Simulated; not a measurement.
# LiBeSb: what symmetry allows forces and stress to be

```
CELL_PARAMETERS angstrom
3.98481 0.00000 0.00000
-1.99240 3.45094 0.00000
0.00000 0.00000 6.66669
ATOMIC_POSITIONS crystal
Li 0.00000 0.00000 0.16842
Li 0.00000 0.00000 0.66682
Be 0.33333 0.66667 0.01043
Be 0.66667 0.33333 0.52037
Sb 0.33333 0.66667 0.39090
Sb 0.66667 0.33333 0.84305
```

These are results of DFT PBE, scalar-relativistic, plane waves, PAW, not measurements.

Cutoff 420 eV; k points 9×9×4 on the computed 6-atom cell (Γ-centred); Gaussian smearing, width 0.02 eV; no spin polarisation.

This distorted cell has space group P3m1, with 6 operations.

Problem. Without a calculation: in which directions can each atom feel a force?

Solution. A force must be left unchanged by every operation that keeps its atom in place, so it lies in the space that those operations leave fixed. Atoms that the group maps onto each other feel forces of one size.
```
atom site symmetry operations at the site equivalent to atom allowed force (Cartesian)
 Li1            3m.                       6                   1   along (0.00, 0.00, 1.00)
 Li2            3m.                       6                   2   along (0.00, 0.00, 1.00)
 Be3            3m.                       6                   3   along (0.00, 0.00, 1.00)
 Be4            3m.                       6                   4   along (0.00, 0.00, 1.00)
 Sb5            3m.                       6                   5   along (0.00, 0.00, 1.00)
 Sb6            3m.                       6                   6   along (0.00, 0.00, 1.00)
```

That leaves 6 independent force components of 18, tied by 1 condition that the forces sum to zero, so 5 remain. A relaxation in this cell that keeps the symmetry moves the atoms in these directions alone.

Problem. And the stress tensor?

Solution. It must be invariant under the point group, which leaves 2 independent components: yz, xz, xy vanish; xx = yy.

Problem. Do the computed values obey this?

Solution. Yes. Forces (eV/Å):
```
Li1  0.000  0.000 -0.316
Li2  0.000  0.000 -0.402
Be3  0.000  0.000 -0.822
Be4  0.000  0.000 -2.721
Sb5  0.000  0.000 -0.462
Sb6  0.000  0.000  4.723
```

Stress (GPa, compression positive, xx yy zz yz xz xy): 9.20 9.20 10.41 0.00 0.00 0.00. The program imposes the same operations on density, forces and stress, so this confirms the analysis and is no independent test of the calculation.

Time and hardware: the PBE single point behind this (6 atoms in its input) needed 9.3 s (wall time) on one thread (processor not recorded). The program was a development build.
